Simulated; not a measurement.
Calculated gradients around a point defect for HfO2 with an O vacancy

Defect: an O vacancy, neutral cell, 23 atoms; a supercell of HfO2 (fluorite type, Fm-3m) built from a Materials Project structure (computed, not necessarily an observed phase), with all atoms left at the host's positions.

```
Hf O
1.0
     0.00000    5.03216    5.03216
     5.03216    0.00000    5.03216
     5.03216    5.03216    0.00000
Hf O
8 15
Direct
  0.00000 0.00000 0.00000
  0.00000 0.00000 0.50000
  0.00000 0.50000 0.00000
  0.00000 0.50000 0.50000
  0.50000 0.00000 0.00000
  0.50000 0.00000 0.50000
  0.50000 0.50000 0.00000
  0.50000 0.50000 0.50000
  0.37500 0.37500 0.87500
  0.37500 0.87500 0.37500
  0.37500 0.87500 0.87500
  0.87500 0.37500 0.37500
  0.87500 0.37500 0.87500
  0.87500 0.87500 0.37500
  0.87500 0.87500 0.87500
  0.12500 0.12500 0.12500
  0.12500 0.12500 0.62500
  0.12500 0.62500 0.12500
  0.12500 0.62500 0.62500
  0.62500 0.12500 0.12500
  0.62500 0.12500 0.62500
  0.62500 0.62500 0.12500
  0.62500 0.62500 0.62500
```

Atom numbers follow the list; atoms alike are taken as one site, whose name carries the number of the first.

The vacancy sits at fractional position (0.3750, 0.3750, 0.3750).

Computed with an electronic-structure code: DFT, PBE, plane waves and PAW, scalar-relativistic, collinear spin, 420 eV cutoff, Γ-centred 3×3×3 k-points, Fermi–Dirac smearing 0.01 eV. Start moments as typed (μB): 0 0 0 0.5 0 0.5 0.5 0.5 0 0 0 0 0 0 0 0 0 0 0 0 0 0 0 by atom.

C_Q = eQV_zz/h, which is 24.18 MHz for Q = 1 b and V_zz = 10²¹ V/m²; η = (V_xx − V_yy)/V_zz.

Moments used: Q(177Hf) = 3365 mb; Q(17O) = -25.58 mb.

**Question.** List the sites by distance from the defect with their parameters.

**Answer.** The start moments die out, and the cell ends without spin.

```json
{"site": "Hf4", "atoms alike": "4", "distance (Å)": "2.18", "to the next image (Å)": "5.48", "V_zz (10²¹ V/m²)": "9.09", "η": "0.00", "C_Q (MHz)": "740"}
{"site": "O17", "atoms alike": "6", "distance (Å)": "2.52", "to the next image (Å)": "5.63", "V_zz (10²¹ V/m²)": "1.11", "η": "0.44", "C_Q (MHz)": "-0.689"}
{"site": "O9", "atoms alike": "6", "distance (Å)": "3.56", "to the next image (Å)": "3.56", "V_zz (10²¹ V/m²)": "0.10", "η": "0.44", "C_Q (MHz)": "-0.065"}
{"site": "Hf1", "atoms alike": "4", "distance (Å)": "4.17", "to the next image (Å)": "4.17", "V_zz (10²¹ V/m²)": "0.060", "η": "0.00", "C_Q (MHz)": "4.88"}
{"site": "O16", "atoms alike": "1", "distance (Å)": "4.36", "to the next image (Å)": "4.36", "V_zz (10²¹ V/m²)": "0.00", "η": "–", "C_Q (MHz)": "0"}
{"site": "O23", "atoms alike": "1", "distance (Å)": "4.36", "to the next image (Å)": "4.36", "V_zz (10²¹ V/m²)": "0.00", "η": "–", "C_Q (MHz)": "0"}
{"site": "O15", "atoms alike": "1", "distance (Å)": "5.03", "to the next image (Å)": "5.03", "V_zz (10²¹ V/m²)": "0.00", "η": "–", "C_Q (MHz)": "0"}
```

In the pure host every site is cubic and has no gradient, so all of these come from the defect and its images.

The defect repeats with the cell of 23 atoms, so it feels its images. O9, Hf1, O16, O23 and O15 lie about as near to a second image as to the first, so V_zz and η there (zeros too) aren't those beside a lone defect. This high-symmetry form of HfO2 is unstable when cold, to shifts of the oxygen columns, towards the tetragonal form. The symmetry of the cell holds that distortion back, wholly or in part, and it would change the field gradients, the more the larger the distortion. Without spin–orbit coupling the gradients at and beside Hf can be off by some per cent, at some sites by more. The cell keeps the host's lattice, and with the defect in it the PBE pressure is 8 GPa.  The neighbours have not yet relaxed around the defect (largest force 0.57 eV/Å), and relaxing can change the values around it severalfold.

Timing: the run behind this (23 atoms in its input) took 72 s (wall time) on one thread of Arm Neoverse V2. Launch command: `dft run input.yaml --threads 1 --pin off --max-ram 3072MiB --backend cpu --events-out ev --progress --plain --runs-dir out`. The machine was shared, so the time is rough. The program was a development build.
